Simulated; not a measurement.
Input and command of a calculation (plane waves; scalar-relativistic PAW potentials unless the input names others):

```yaml
crystal:
  lattice:
    - [3.8053768948, 0.0, 0.0]
    - [0.0, 3.8053768948, 0.0]
    - [0.0, 0.0, 4.7531851815]
  atoms:
    - { symbol: Sn, position: [0.0, 0.5, 0.2423986461] }
    - { symbol: Sn, position: [0.5, 0.0, 0.7576013539] }
    - { symbol: O, position: [0.0, 0.0, 0.0189346715] }
    - { symbol: O, position: [0.5, 0.5, -0.0189346715] }
basis:
  ecutwfc: 420
kpoints:
  mp_grid: { grid: [12, 12, 10] }
hamiltonian:
  xc: pbesol
scf:
  occupations: { method: fermi_dirac, width: 2.0 }
  max_iter: 60
output:
  forces: true
  eigenvalues: true
  stress: true
```

```bash
dft run input.yaml --threads 2 --pin off --max-ram 5120MiB --backend cpu --events-out ev --progress --plain --runs-dir out
```

Abridged log:
```
band count auto-derived: 56 (N_el = 40.0; filled up to band 20; 24 by the electrons, moments and atoms)
Pseudopotentials: kind: paw
Pseudopotential: Sn, paw, valence charge 14, recommended cutoff 420 eV (normal)
Pseudopotential: O, paw, valence charge 6, recommended cutoff 420 eV (normal)
Functional definition: PBEsol
Crystal: 4 atoms, lattice volume = 68.830 Å³
Basis set: ecut = 420 eV, 1335 PW (Γ), exchange–correlation on 54×54×64 points (8 copies of the dense FFT grid, shifted against one another)
Bands: 56, of which v1, the nominal top of the filled ones, is band 20 counted from 1 (19 counted from 0)
Symmetry: 8 space group operations
Space group: Pmmn (ITA 59), of the structure as read, at distance tolerance 4.1e-5 Å
k-points: 294 of 1440
Initial density: superposition of atomic densities (neutral atoms: chi_scale 0, normalization atom), corrected by the library's trained network
Initial wavefunctions: pseudopotential atomic-orbital guess
Functional: x = pbesol(κ = 0.804, μ = 0.12345679), c = pbesol(β = 0.046)
SCF iter   1: F=—  HF=-13029.361946 eV  |F-HF|=—  |Δ(HF+E_count)|=         —  Δρ=4.76e-2  dr2=2.06e0  ethr=1.77e-3  ⟨swp⟩=11.5  Hψ=100713  notcnv=0
SCF iter   2: F=—  HF=-13028.980775 eV  |F-HF|=—  |Δ(HF+E_count)|=   3.81e-1  Δρ=1.55e-2  dr2=1.07e-1  ethr=1.77e-3  ⟨swp⟩=3.0  Hψ=26553  notcnv=0
SCF iter   3: F=—  HF=-13028.948563 eV  |F-HF|=—  |Δ(HF+E_count)|=   3.22e-2  Δρ=3.43e-3  dr2=2.39e-2  ethr=2.66e-4  ⟨swp⟩=2.5  Hψ=22693  notcnv=0
SCF iter   4: F=—  HF=-13028.944252 eV  |F-HF|=—  |Δ(HF+E_count)|=   4.31e-3  Δρ=1.16e-3  dr2=3.55e-3  ethr=5.98e-5  ⟨swp⟩=1.0  Hψ=16464  notcnv=0
SCF iter   5: F=—  HF=-13028.943451 eV  |F-HF|=—  |Δ(HF+E_count)|=   8.01e-4  Δρ=3.50e-4  dr2=1.81e-4  ethr=8.87e-6  ⟨swp⟩=1.0  Hψ=16466  notcnv=0
SCF iter   6: F=—  HF=-13028.943409 eV  |F-HF|=—  |Δ(HF+E_count)|=   4.24e-5  Δρ=7.85e-5  dr2=5.80e-6  ethr=4.53e-7  ⟨swp⟩=1.4  Hψ=18827  notcnv=0
SCF iter   7: F=—  HF=-13028.943439 eV  |F-HF|=—  |Δ(HF+E_count)|=   2.98e-5  Δρ=1.56e-5  dr2=1.69e-7  ethr=1.45e-8  ⟨swp⟩=2.7  Hψ=26101  notcnv=0
SCF iter   8: F=-13028.943439 eV  HF=-13028.943439 eV  |F-HF|=3.65e-9  |Δ(HF+E_count)|=   8.86e-8  Δρ=3.88e-6  dr2=1.22e-8  ethr=2.50e-10  ⟨swp⟩=9.2  Hψ=63591  notcnv=0
SCF 1 converged in 8 iterations: F = -13028.943439 eV  dr2 = 1.22e-8
SCF converged after 8 iterations
Free energy (F): -13028.943439 eV
Harris-Foulkes:  -13028.943439 eV  (|F-HF|=3.65e-9)
Internal energy: -13010.706572 eV  (E = F + TS)
E sigma→0 (E₀):  -13019.825006 eV
Entropy (-TS):   -18.236867 eV (-4559.217 meV/atom)
Fermi energy:    9.999846 eV
--- Forces (eV/Å), atoms counted from 1 ---
  atom   1  Sn     0.00000000     0.00000000     2.13415362
  atom   2  Sn     0.00000000     0.00000000    -2.13415362
  atom   3  O      0.00000000     0.00000000    -0.31200221
  atom   4  O      0.00000000     0.00000000     0.31200221
--- Stress (GPa, compression-positive) ---
       16.516890       0.000000       0.000000
        0.000000      22.426475       0.000000
        0.000000       0.000000      16.439519
  P = ⅓ Tr σ = 18.4610 GPa (184.610 kbar)
```

**Question.** What is wrong with this input?

**Answer.** The fault is a smearing of electronvolts (scf.occupations: {"method": "gaussian", "width": 0.15} → {"method": "fermi_dirac", "width": 2.0}, the first being the value of the sound run). Setting it back cures it. The run converged all the same, with an energy at zero smearing 385 meV/atom above the reference's, pressure 18.46 GPa, largest force 2.134 eV/Å, no gap on the mesh, so convergence alone doesn't show that an input is right. A reference run from the same start on usual settings converged with pressure 0.28 GPa, largest force 0.633 eV/Å, no gap on the mesh.

It took 13 s on 2 threads of Intel(R) Xeon(R) 6975P-C (Granite Rapids), on a shared host, peak memory 0.98 GiB.